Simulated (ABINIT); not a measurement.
Crystal: NbRh.

```
Rh Nb
1.0
     2.84200    0.00000    0.00000
     0.00000    2.84200    0.00000
     0.00000    0.00000    3.80900
Rh Nb
1 1
Direct
  0.50000 0.50000 0.50000
  0.00000 0.00000 0.00000
```

Base run:

* Program: ABINIT 10.8.3 (patched build)
* Functional: BLYP
* Potentials or basis: JTH PAW PBE v2.0
* Cutoff: 517 eV
* k mesh: 9 × 9 × 7
* Occupations: fermi-dirac, width 0.05 eV
* Spin: no spin polarisation

Its results: band gap on the k mesh none (metal or under the smearing width); pressure 17.1 GPa.

**Question.** After a change of settings the same cell gave: band gap on the k mesh none (metal or under the smearing width); pressure 1.0 GPa. Which change was it?
A. functional from BLYP to SCAN
B. functional from BLYP to LDA
C. functional from BLYP to AM05
D. functional from BLYP to PBEsol

**Answer.** A.

Caveats: the PAW data sets were made with another functional, which shifts forces and pressure a little.

Cost: 11 timed runs behind this (inputs of 2 atoms) took 35 s to 2 min of wall time each (median 38 s), on one thread of Arm Neoverse V1. The hosts were shared, so the times are rough.
